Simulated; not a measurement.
# AlGaAs₂: pressure against volume

AlGaAs₂, R3m, a = 4.012 Å, c = 19.651 Å. The structure is a Materials Project entry; whether it is the stable form wasn't checked. The program: r2SCAN, PAW, 500 eV, Γ-centred 12×12×12 mesh on 4 atoms, Gaussian smearing 0.02 eV; no spin polarisation. Shape and atoms are relaxed at each volume; pressure is positive in compression.

| V (Å³/atom) | P (GPa) |
| --- | --- |
| 21.455 | 5.26 |
| 22.140 | 2.42 |
| 22.825 | 0.00 |
| 23.510 | -2.05 |
| 24.194 | ? |

Question: Take V0 = 22.825 Å³/atom, fit the third-order Birch–Murnaghan form to the other rows, and predict the missing pressure.

Answer: With the Eulerian strain f = ½[(V0/V)^(2/3) − 1] and y = P/[3f(1 + 2f)^(5/2)], the form is the line y = B0 + 1.5 B0 (B0′ − 4) f. Rows (f, y): 0.02106, 75.1; 0.01026, 74.7; -0.00976, 73.6. Means f = 0.007187, y = 74.467; Σ(Δf)² = 0.0004891, ΣΔfΔy = 0.02419; the slope is their ratio. y = 74.11 + 49.46 f GPa, so B0 = 74.1 GPa and B0′ = 4 + 2 × (49.46)/(3 × 74.11) = 4.44. At V = 24.194, f = -0.01904, y = 73.17 and P = -3.79 GPa. The run gave -3.79 GPa, the same to the digits shown. The form still works here, 33 % of the fitted range beyond its end.

Wall-clock times with 4 atoms in the input, where recorded: r2SCAN fixed-volume relaxation (4 runs), 75 s to 2.2 min each; r2SCAN cell relaxation, 2.3 min. They ran on one thread of Intel Xeon 6975P-C (Granite Rapids). This isn't a like-for-like benchmark. The hosts were shared with other jobs. The program was a development build.
